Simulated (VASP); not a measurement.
# NiH2O2 (P-3m1) in VASP: settings compared

One crystal, NiH2O2, is run at these levels: LDA, PBEsol; tasks: band structure.

Program: VASP 6.6.1. These are calculated values, not measurements. Logs are shortened: lines on timing, memory, paths and dates and some standing lists are left out, and cuts for length are marked.

### Step 1. The crystal as given

It takes space group P-3m1 (No. 164, trigonal). The conventional cell has a = 3.127 Å, b = 3.127 Å, c = 4.606 Å, α = 90.00°, β = 90.00°, γ = 120.00°. Ni (site symmetry -3m) has 6 O at 2.06 Å as nearest neighbours. Around O (site symmetry 3m) lie 1 H at 1.10 Å. Around H (site symmetry 3m) lie 1 O at 1.10 Å.

### Step 2. Band structure, LDA, collinear spin, ferromagnetic start

POSCAR

```
NiH2O2
1.0
    3.1268000000      0.0000000000      0.0000000000
   -1.5634000000      2.7078882326      0.0000000000
    0.0000000000      0.0000000000      4.6060000000
Ni O H
1 2 2
Direct
    0.0000000000      0.0000000000      0.0000000000
    0.6666666667      0.3333333333      0.7847000000
    0.3333333333      0.6666666667      0.2153000000
    0.6666666667      0.3333333333      0.5463000000
    0.3333333333      0.6666666667      0.4537000000
```

INCAR.step1

```
PREC = Accurate
ENCUT = 520
EDIFF = 1E-6
ISMEAR = 0
SIGMA = 0.02
LREAL = F
LASPH = T
NELM = 150
ALGO = Normal
ISIF = 2
LWAVE = F
LCHARG = T
ISPIN = 2
MAGMOM = 1 0 0 0 0
LORBIT = 11
LMAXMIX = 4
GGA = CA
KPAR = 2
```

KPOINTS.step1

```
Automatic mesh
0
Gamma
  10 10 6
```

INCAR.step2

```
PREC = Accurate
ENCUT = 520
EDIFF = 1E-6
ISMEAR = 0
SIGMA = 0.05
LREAL = F
LASPH = T
NELM = 150
ALGO = Normal
ISIF = 2
LWAVE = F
LCHARG = F
ISPIN = 2
MAGMOM = 1 0 0 0 0
LORBIT = 11
LMAXMIX = 4
GGA = CA
ICHARG = 11
KPAR = 2
```

KPOINTS.step2

```
path GMKGALHA,LM,KH
20
line-mode
reciprocal
 0.0000000000  0.0000000000  0.0000000000  G
 0.5000000000  0.0000000000  0.0000000000  M

 0.5000000000  0.0000000000  0.0000000000  M
 0.3333333333  0.3333333333  0.0000000000  K

 0.3333333333  0.3333333333  0.0000000000  K
 0.0000000000  0.0000000000  0.0000000000  G

 0.0000000000  0.0000000000  0.0000000000  G
 0.0000000000  0.0000000000  0.5000000000  A

 0.0000000000  0.0000000000  0.5000000000  A
 0.5000000000  0.0000000000  0.5000000000  L

 0.5000000000  0.0000000000  0.5000000000  L
 0.3333333333  0.3333333333  0.5000000000  H

 0.3333333333  0.3333333333  0.5000000000  H
 0.0000000000  0.0000000000  0.5000000000  A

 0.5000000000  0.0000000000  0.5000000000  L
 0.5000000000  0.0000000000  0.0000000000  M

 0.3333333333  0.3333333333  0.0000000000  K
 0.3333333333  0.3333333333  0.5000000000  H
```

Potentials or basis: VASP PAW LDA potentials, release 64 (Ni, O, H).

Started as:

```bash
cat potpaw_LDA.64/Ni/POTCAR potpaw_LDA.64/O/POTCAR potpaw_LDA.64/H/POTCAR > POTCAR
cp INCAR.step1 INCAR
cp KPOINTS.step1 KPOINTS
mpirun -np 2 vasp_std > vasp.out
cp INCAR.step2 INCAR
cp KPOINTS.step2 KPOINTS
mpirun -np 2 vasp_std > vasp.out
```

OUTCAR:

```text
PREC = Accurate
   ENCUT = 520
   EDIFF = 1E-6
   ISMEAR = 0
   LREAL = F
   LASPH = T
   NELM = 150
   ISIF = 2
   ISPIN = 2
   LORBIT = 11
   GGA = CA
   ICHARG = 11

 ion  position               nearest neighbor table
   1  0.000  0.000  0.000-   2 2.06   3 2.06   2 2.06   3 2.06   2 2.06   3 2.06
   2  0.667  0.333  0.785-   4 1.10   1 2.06   1 2.06   1 2.06
   3  0.333  0.667  0.215-   5 1.10   1 2.06   1 2.06   1 2.06
   4  0.667  0.333  0.546-   2 1.10
   5  0.333  0.667  0.454-   3 1.10

  LATTYP: Found a hexagonal cell.
 ALAT       =     3.1268000000
 C/A-ratio  =     1.4730715108

  Lattice vectors:

 A1 = (   3.1268000000,   0.0000000000,   0.0000000000)
 A2 = (  -1.5634000000,   2.7078882326,   0.0000000000)
 A3 = (   0.0000000000,   0.0000000000,   4.6060000000)

Analysis of symmetry for initial positions (statically):
=====================================================================
 Subroutine PRICEL returns:
 Original cell was already a primitive cell.

 Routine SETGRP: Setting up the symmetry group for a
 hexagonal supercell.

 Subroutine GETGRP returns: Found 12 space group operations
 (whereof 12 operations were pure point group operations)
 out of a pool of 24 trial point group operations.

The static configuration has the point symmetry D_3d.

Analysis of symmetry for dynamics (positions and initial velocities):
=====================================================================
 Subroutine PRICEL returns:
 Original cell was already a primitive cell.

 Routine SETGRP: Setting up the symmetry group for a
 hexagonal supercell.

 Subroutine GETGRP returns: Found 12 space group operations
 (whereof 12 operations were pure point group operations)
 out of a pool of 24 trial point group operations.

The dynamic configuration has the point symmetry D_3d.

Analysis of structural, dynamic, and magnetic symmetry:
=====================================================================
 Subroutine PRICEL returns:
 Original cell was already a primitive cell.

 Routine SETGRP: Setting up the symmetry group for a
 hexagonal supercell.

 Subroutine GETGRP returns: Found 12 space group operations
 (whereof 12 operations were pure point group operations)
 out of a pool of 24 trial point group operations.

The overall configuration has the point symmetry D_3d.

 Subroutine INISYM returns: Found 12 space group operations
 (whereof 12 operations are pure point group operations),
 and found     1 'primitive' translations

----------------------------------------------------------------------------------------

                                     Primitive cell

  volume of cell :      38.9991

  direct lattice vectors                    reciprocal lattice vectors
     3.126800000  0.000000000  0.000000000     0.319815786  0.184645730  0.000000000
    -1.563400000  2.707888233  0.000000000     0.000000000  0.369291460  0.000000000
     0.000000000  0.000000000  4.606000000     0.000000000  0.000000000  0.217108120

  length of vectors
     3.126800000  3.126800000  4.606000000     0.369291460  0.369291460  0.217108120

  position of ions in fractional coordinates (direct lattice)
     0.000000000  0.000000000  0.000000000
     0.666666667  0.333333333  0.784700000
     0.333333333  0.666666667  0.215300000
     0.666666667  0.333333333  0.546300000
     0.333333333  0.666666667  0.453700000

  ion indices of the primitive-cell ions
   primitive index   ion index
                 1           1
                 2           2
                 3           3
                 4           4
                 5           5

----------------------------------------------------------------------------------------

 KPOINTS: path GMKGALHA,LM,KH

Interpolating k-points between supplied coordinates.

 Line segments in fractional coordinates (reciprocal lattice):
    0.000000  0.000000  0.000000  ...  0.500000  0.000000  0.000000
    0.500000  0.000000  0.000000  ...  0.333333  0.333333  0.000000
    0.333333  0.333333  0.000000  ...  0.000000  0.000000  0.000000
[... 52 lines left out ...]
      3      -5.9029      1.00000
      4      -1.6992      1.00000
      5      -1.6683      1.00000
      6      -1.3190      1.00000
[... 9 lines left out ...]
     16      12.6603      0.00000
     17      17.3309      0.00000
[... 421 lines left out ...]
 k-point    24 :       0.4737    0.0526    0.0000
  band No.  band energies     occupation
      1     -15.6598      1.00000
      2     -15.3292      1.00000
      3      -3.9743      1.00000
      4      -3.4031      1.00000
      5      -2.8372      1.00000
      6      -1.4003      1.00000
[... 9 lines left out ...]
     16      11.5688      0.00000
     17      14.2520      0.00000

 [... further k-points ...]

 spin component 2

 k-point     1 :       0.0000    0.0000    0.0000
  band No.  band energies     occupation
      1     -16.4107      1.00000
      2     -14.7796      1.00000
      3      -5.7119      1.00000
      4      -1.0966      1.00000
      5      -0.8294      1.00000
      6      -0.8294      1.00000
[... 9 lines left out ...]
     16      12.9655      0.00000
     17      17.4036      0.00000

 k-point     2 :       0.0263    0.0000    0.0000
  band No.  band energies     occupation
      1     -16.4054      1.00000
      2     -14.7797      1.00000
      3      -5.7036      1.00000
      4      -1.1295      1.00000
      5      -0.8270      1.00000
      6      -0.8074      1.00000
[... 9 lines left out ...]
     16      12.9649      0.00000
     17      17.3513      0.00000
[... 421 lines left out ...]
 k-point    24 :       0.4737    0.0526    0.0000
  band No.  band energies     occupation
      1     -15.3624      1.00000
      2     -15.0127      1.00000
      3      -3.7702      1.00000
      4      -3.0735      1.00000
      5      -2.4742      1.00000
      6      -0.9840      1.00000
[... 9 lines left out ...]
     16      11.8715      0.00000
     17      14.5344      0.00000

 [... further k-points ...]

------------------------ aborting loop because EDIFF is reached ----------------------------------------

  FORCE on cell =-STRESS in cart. coord.  units (eV):
  Direction    XX          YY          ZZ          XY          YZ          ZX
  --------------------------------------------------------------------------------------
  -------------------------------------------------------------------------------------
  Total        0.2594220      0.2594220     -7.1913319      0.0000000     -0.0000000     -0.0000000
  in kB       10.6576770     10.6576770   -295.4371760      0.0000000     -0.0000000     -0.0000000
  external PRESSURE =     -91.3739407 kB  Pullay stress =       0.0000000 kB

 VOLUME and BASIS-vectors are now :
 -----------------------------------------------------------------------------
  energy-cutoff  :      520.00
  volume of cell :       39.00
      direct lattice vectors                 reciprocal lattice vectors
     3.126800000  0.000000000  0.000000000     0.319815786  0.184645730  0.000000000
    -1.563400000  2.707888233  0.000000000     0.000000000  0.369291460  0.000000000
     0.000000000  0.000000000  4.606000000     0.000000000  0.000000000  0.217108120

 POSITION                                       TOTAL-FORCE (eV/Angst)
 -----------------------------------------------------------------------------------
      0.00000      0.00000      0.00000        -0.000000      0.000000      0.000000
      1.56340      0.90263      3.61433         0.000000      0.000000     -2.923251
     -0.00000      1.80526      0.99167        -0.000000     -0.000000      2.923251
      1.56340      0.90263      2.51626         0.000000     -0.000000      3.236303
     -0.00000      1.80526      2.08974        -0.000000      0.000000     -3.236303
 -----------------------------------------------------------------------------------
    total drift:                               -0.000000      0.000000      0.000000

  FREE ENERGIE OF THE ION-ELECTRON SYSTEM (eV)
  ---------------------------------------------------
  free  energy   TOTEN  =       -28.1854341001 eV

  energy  without entropy=      -28.1854341001  energy(sigma->0) =      -28.18543410

 total charge

# of ion       s       p       d       tot
------------------------------------------
    1        0.338   0.415   8.250   9.003
    2        1.538   3.459   0.000   4.997
    3        1.538   3.459   0.000   4.997
    4        0.488   0.066   0.000   0.553
    5        0.488   0.066   0.000   0.553
--------------------------------------------------
tot          4.389   7.465   8.250  20.104

 magnetization (x)

# of ion       s       p       d       tot
------------------------------------------
    1       -0.002   0.001   1.526   1.526
    2        0.018   0.177   0.000   0.195
    3        0.018   0.177   0.000   0.195
    4        0.001   0.002   0.000   0.003
    5        0.001   0.002   0.000   0.003
--------------------------------------------------
tot          0.037   0.359   1.526   1.923
```

Run time: 74 s. Hardware: 2 MPI ranks of Intel Xeon Platinum 8259CL at 2.50GHz (Skylake/Cascade Lake), shared host; peak memory 0.28 GiB.

Results:

```
Band gap on the k mesh  : 0.34 eV, indirect (least direct gap 0.73 eV)
Band gap along the path : 0.51 eV, indirect (least direct gap 0.81 eV)
Net moment              : 2.00 μB per cell
```

Levels at the corners of the path, in eV from the valence-band top:
Spin up:
```tsv
point	band 11	band 12	band 13	band 14	band 15	band 16
Γ	-1.77	-0.12	-0.12	0.98	5.15	8.93
M	-1.63	-1.24	-0.11	4.60	6.04	7.81
M	-1.63	-1.24	-0.11	4.60	6.04	7.81
K	-1.77	-1.09	-1.09	5.89	5.89	7.74
K	-1.77	-1.09	-1.09	5.89	5.89	7.74
Γ	-1.77	-0.12	-0.12	0.98	5.15	8.93
Γ	-1.77	-0.12	-0.12	0.98	5.15	8.93
A	-1.78	0.00	0.00	3.18	5.54	8.39
A	-1.78	0.00	0.00	3.18	5.54	8.39
L	-1.65	-1.17	-0.32	4.77	5.25	8.24
L	-1.65	-1.17	-0.32	4.77	5.25	8.24
H	-1.71	-0.67	-0.67	5.50	5.50	7.40
H	-1.71	-0.67	-0.67	5.50	5.50	7.40
A	-1.78	0.00	0.00	3.18	5.54	8.39
L	-1.65	-1.17	-0.32	4.77	5.25	8.24
M	-1.63	-1.24	-0.11	4.60	6.04	7.81
K	-1.77	-1.09	-1.09	5.89	5.89	7.74
H	-1.71	-0.67	-0.67	5.50	5.50	7.40
```
Spin down:
| point | band 8 | band 9 | band 10 | band 11 | band 12 | band 13 | band 14 | band 15 |
| --- | --- | --- | --- | --- | --- | --- | --- | --- |
| Γ | -2.43 | -0.89 | -0.89 | -0.73 | 1.17 | 1.43 | 1.43 | 5.25 |
| M | -3.88 | -1.12 | -0.59 | -0.55 | 0.70 | 1.49 | 4.78 | 6.26 |
| M | -3.88 | -1.12 | -0.59 | -0.55 | 0.70 | 1.49 | 4.78 | 6.26 |
| K | -3.45 | -0.91 | -0.55 | -0.55 | 0.67 | 0.67 | 6.14 | 6.14 |
| K | -3.45 | -0.91 | -0.55 | -0.55 | 0.67 | 0.67 | 6.14 | 6.14 |
| Γ | -2.43 | -0.89 | -0.89 | -0.73 | 1.17 | 1.43 | 1.43 | 5.25 |
| Γ | -2.43 | -0.89 | -0.89 | -0.73 | 1.17 | 1.43 | 1.43 | 5.25 |
| A | -2.59 | -0.91 | -0.91 | -0.78 | 1.56 | 1.56 | 3.36 | 5.83 |
| A | -2.59 | -0.91 | -0.91 | -0.78 | 1.56 | 1.56 | 3.36 | 5.83 |
| L | -3.56 | -1.08 | -0.59 | -0.55 | 0.72 | 1.32 | 5.01 | 5.39 |
| L | -3.56 | -1.08 | -0.59 | -0.55 | 0.72 | 1.32 | 5.01 | 5.39 |
| H | -4.21 | -0.83 | -0.59 | -0.59 | 1.10 | 1.10 | 5.66 | 5.66 |
| H | -4.21 | -0.83 | -0.59 | -0.59 | 1.10 | 1.10 | 5.66 | 5.66 |
| A | -2.59 | -0.91 | -0.91 | -0.78 | 1.56 | 1.56 | 3.36 | 5.83 |
| L | -3.56 | -1.08 | -0.59 | -0.55 | 0.72 | 1.32 | 5.01 | 5.39 |
| M | -3.88 | -1.12 | -0.59 | -0.55 | 0.70 | 1.49 | 4.78 | 6.26 |
| K | -3.45 | -0.91 | -0.55 | -0.55 | 0.67 | 0.67 | 6.14 | 6.14 |
| H | -4.21 | -0.83 | -0.59 | -0.59 | 1.10 | 1.10 | 5.66 | 5.66 |

Caveat: the log is that of the step along the path at fixed density, whose energy, stress, charges and moments have no meaning; a cell with one magnetic atom can't hold antiferromagnetic order, which such compounds often take.

### Step 3. Band structure, PBEsol, collinear spin, ferromagnetic start

POSCAR is that of step 2.

Edit INCAR.step1 of step 2 so:

```diff
@@ -16,3 +16,3 @@
 LMAXMIX = 4
-GGA = CA
+GGA = PS
 KPAR = 2
```

KPOINTS.step1 is that of step 2.

Edit INCAR.step2 of step 2 so:

```diff
@@ -16,3 +16,3 @@
 LMAXMIX = 4
-GGA = CA
+GGA = PS
 ICHARG = 11
```

KPOINTS.step2 is that of step 2.

Potentials or basis: VASP PAW PBE potentials, release 64 (Ni, O, H).

Started as:

```bash
cat potpaw_PBE.64/Ni/POTCAR potpaw_PBE.64/O/POTCAR potpaw_PBE.64/H/POTCAR > POTCAR
cp INCAR.step1 INCAR
cp KPOINTS.step1 KPOINTS
mpirun -np 2 vasp_std > vasp.out
cp INCAR.step2 INCAR
cp KPOINTS.step2 KPOINTS
mpirun -np 2 vasp_std > vasp.out
```

Wall time 78 s (2 MPI ranks of Intel Xeon Platinum 8259CL at 2.50GHz (Skylake/Cascade Lake), shared host); peak memory 0.3 GiB.

The run converged. Its results:

* Band gap on the k mesh: 0.71 eV, indirect (least direct gap 1.11 eV)
* Band gap along the path: 0.87 eV, indirect (least direct gap 1.20 eV)
* Net moment: 2.00 μB per cell

Levels at the corners of the path, in eV from the valence-band top:
Spin up:
| point | band 10 | band 11 | band 12 | band 13 | band 14 | band 15 | band 16 | band 17 |
| --- | --- | --- | --- | --- | --- | --- | --- | --- |
| Γ | -2.06 | -1.71 | -0.12 | -0.12 | 1.11 | 5.31 | 9.11 | 13.58 |
| M | -1.70 | -1.57 | -1.32 | -0.12 | 4.76 | 6.24 | 7.99 | 10.80 |
| M | -1.70 | -1.57 | -1.32 | -0.12 | 4.76 | 6.24 | 7.99 | 10.80 |
| K | -1.77 | -1.77 | -1.11 | -1.11 | 6.06 | 6.06 | 7.97 | 9.63 |
| K | -1.77 | -1.77 | -1.11 | -1.11 | 6.06 | 6.06 | 7.97 | 9.63 |
| Γ | -2.06 | -1.71 | -0.12 | -0.12 | 1.11 | 5.31 | 9.11 | 13.59 |
| Γ | -2.06 | -1.71 | -0.12 | -0.12 | 1.11 | 5.31 | 9.11 | 13.59 |
| A | -2.07 | -1.72 | 0.00 | 0.00 | 3.40 | 5.65 | 8.54 | 9.44 |
| A | -2.07 | -1.72 | 0.00 | 0.00 | 3.40 | 5.65 | 8.54 | 9.44 |
| L | -1.71 | -1.60 | -1.25 | -0.33 | 4.96 | 5.43 | 8.42 | 9.46 |
| L | -1.71 | -1.60 | -1.25 | -0.33 | 4.96 | 5.43 | 8.42 | 9.46 |
| H | -1.66 | -1.66 | -0.71 | -0.71 | 5.68 | 5.68 | 7.63 | 9.46 |
| H | -1.66 | -1.66 | -0.71 | -0.71 | 5.68 | 5.68 | 7.63 | 9.46 |
| A | -2.07 | -1.72 | 0.00 | 0.00 | 3.40 | 5.65 | 8.54 | 9.44 |
| L | -1.71 | -1.60 | -1.25 | -0.33 | 4.96 | 5.43 | 8.42 | 9.46 |
| M | -1.70 | -1.57 | -1.32 | -0.12 | 4.76 | 6.24 | 7.99 | 10.80 |
| K | -1.77 | -1.77 | -1.11 | -1.11 | 6.06 | 6.06 | 7.97 | 9.63 |
| H | -1.66 | -1.66 | -0.71 | -0.71 | 5.68 | 5.68 | 7.63 | 9.46 |
Spin down:
```
point  band 8  band 9  band 10  band 11  band 12  band 13  band 14  band 15
    Γ   -2.29   -0.83    -0.83    -0.71     1.31     1.77     1.77     5.40
    M   -3.73   -1.08    -0.57    -0.53     1.08     1.84     4.96     6.47
    M   -3.73   -1.08    -0.57    -0.53     1.08     1.84     4.96     6.47
    K   -3.31   -0.88    -0.51    -0.51     1.04     1.04     6.34     6.34
    K   -3.31   -0.88    -0.51    -0.51     1.04     1.04     6.34     6.34
    Γ   -2.29   -0.83    -0.83    -0.71     1.31     1.77     1.77     5.40
    Γ   -2.29   -0.83    -0.83    -0.71     1.31     1.77     1.77     5.40
    A   -2.44   -0.85    -0.85    -0.76     1.89     1.89     3.58     5.94
    A   -2.44   -0.85    -0.85    -0.76     1.89     1.89     3.58     5.94
    L   -3.43   -1.05    -0.57    -0.53     1.09     1.68     5.22     5.58
    L   -3.43   -1.05    -0.57    -0.53     1.09     1.68     5.22     5.58
    H   -4.06   -0.81    -0.56    -0.56     1.47     1.47     5.84     5.84
    H   -4.06   -0.81    -0.56    -0.56     1.47     1.47     5.84     5.84
    A   -2.44   -0.85    -0.85    -0.76     1.89     1.89     3.58     5.94
    L   -3.43   -1.05    -0.57    -0.53     1.09     1.68     5.22     5.58
    M   -3.73   -1.08    -0.57    -0.53     1.08     1.84     4.96     6.47
    K   -3.31   -0.88    -0.51    -0.51     1.04     1.04     6.34     6.34
    H   -4.06   -0.81    -0.56    -0.56     1.47     1.47     5.84     5.84
```

Caveat: the log is that of the step along the path at fixed density, whose energy, stress, charges and moments have no meaning; the PAW data sets were made with another functional, which shifts forces and pressure a little; a cell with one magnetic atom can't hold antiferromagnetic order, which such compounds often take.

### Step 4. For comparison

An earlier run on the cell as given: functional PBEsol; potentials or basis VASP PAW PBE potentials, release 64 (Ni, O, H); cutoff 520 eV; k mesh 10 × 10 × 6; occupations fermi-dirac, width 0.05 eV; collinear spin, ferromagnetic start; starting moments [1.0, 0.0, 0.0, 0.0, 0.0] μB.

- Pressure: -13.0 GPa
- Largest force: 3.324 eV/Å
- Band gap on the k mesh: 0.71 eV, indirect (least direct gap 1.11 eV)
- Net moment: 2.00 μB per cell
- Site moments: Ni +1.57; O +0.17; H +0.00 μB
- Valence electrons inside the program's atomic spheres: Ni 8.97; O 4.99; H 0.56

### Step 5. Summary

| task | level | potentials or basis | smearing | gap on the mesh (eV) | moment (μB) |
| --- | --- | --- | --- | --- | --- |
| band structure | LDA | VASP PAW LDA potentials, release 64 (Ni, O, H) | gaussian 0.02 eV | 0.34 | 2.00 |
| band structure | PBEsol | VASP PAW PBE potentials, release 64 (Ni, O, H) | gaussian 0.02 eV | 0.71 | 2.00 |
| single point | PBEsol | VASP PAW PBE potentials, release 64 (Ni, O, H) | fermi-dirac 0.05 eV | 0.71 | 2.00 |

Alike in all rows: spin collinear, ferromagnetic start; cell as given; k mesh 10 × 10 × 6; cutoff (eV) 520.

Caveats: a cell with one magnetic atom can't hold antiferromagnetic order, which such compounds often take; the PAW data sets were made with another functional, which shifts forces and pressure a little (some runs).

Absolute energies hang on the potentials; compare differences alone.
